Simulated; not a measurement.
The calculation used DFT PBE, scalar-relativistic, plane waves, PAW. All cells share a 420 eV cutoff and Γ-centred k meshes spaced at most about 0.3 Å⁻¹ (2π included). No spin polarisation.

These are static total energies at zero pressure.

Two relaxed structures of Si₃N₄:

A.

Space group I-43d (No. 220). a = 6.490 Å, b = 6.490 Å, c = 6.490 Å, α = 90.00°, β = 90.00°, γ = 90.00°
```
atom  site  symmetry       x       y       z
  Si   12a      -4..  0.2500  0.3750  0.0000
   N   16c       .3.  0.7814  0.2814  0.2186
```

B.

Space group P6_3/m (No. 176). a = 7.663 Å, b = 7.663 Å, c = 2.927 Å, α = 90.00°, β = 90.00°, γ = 120.00°
| atom | site | symmetry | x | y | z |
| --- | --- | --- | --- | --- | --- |
| Si | 6h | m.. | 0.7689 | 0.1750 | 0.2500 |
| N | 6h | m.. | 0.0308 | 0.3300 | 0.2500 |
| N | 2d | -6.. | 0.3333 | 0.6667 | 0.7500 |

Question: Which form is favoured at zero pressure, and by what margin per atom?

Answer: B is lower, by 99 meV/atom. A has space group I-43d (No. 220), 9.8 Å³/atom and a gap of 4.04 eV on its mesh; B has space group P6_3/m (No. 176), 10.6 Å³/atom and a gap of 4.27 eV. Counting N atoms around Si (those within 1.25 times the shortest such distance or 1.15 times the sum of covalent radii, 1.27 where that leaves under three), A and B both have Si 4. The lower one is the more open, so pressure narrows the difference. Origin: A, reached from a cell as deposited in COD, among other starts; B, reached from a measured cell (COD), among other starts.

Kohn–Sham gaps at this level usually fall short of measured ones.
